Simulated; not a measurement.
A run of the program is set up as follows.

Contents of input.yaml:

```yaml
crystal:
  lattice:
    - [1.58090606, -4.24111568, 0.0]
    - [1.58090606, 4.24111568, 0.0]
    - [0.0, 0.0, 3.0951265]
  atoms:
    - { symbol: W, position: [0.14461477, 0.85538523, 0.25] }
    - { symbol: W, position: [0.85538523, 0.14461477, 0.75] }
    - { symbol: B, position: [0.43897816, 0.56102184, 0.25] }
    - { symbol: B, position: [0.56102184, 0.43897816, 0.75] }
hamiltonian:
  xc: r2scan
  pseudopotentials: { kind: paw }
  hubbard: { sites: [{ species: W, l: d, u_eff: 4.0 }] }
kpoints:
  mp_grid: { grid: [9, 9, 9] }
scf:
  occupations: { method: fermi_dirac, width: 0.05 }
  n_extra_bands: 10
output:
  forces: true
  stress: true
  eigenvalues: true
  dos: { projected: true, de: 0.05, nscf_kmesh: { grid: [14, 14, 14] } }
```

Potentials or basis: built-in PAW.

Command:

```console
$ dft run input.yaml --threads 2 --pin off --max-ram 5632MiB --backend cpu --events-out ev --progress --plain --runs-dir out
```

(1) Estimate the pressure.

(2) Estimate the band gap on the k mesh.

(3) What does it give for the density of states at the Fermi level?

## Answers

(1) 0.0 GPa.

(2) none (metal or under the smearing width).

(3) 1.38 states/eV per cell.

Caveat: U without spin polarisation on a metal has little footing; the PAW data sets come from PBE, with cores solved anew for the run's functional, which leaves a small shift of forces and pressure; the U is typed as a test and isn't derived for this compound; the density of states is complete only up to the lowest level of the last band computed.

The run behind this (4 atoms in its input) took 30 s of wall time on 2 threads of Arm Neoverse V1, with a peak memory of 0.87 GiB. The host was shared, so the time is rough. The program was a development build.
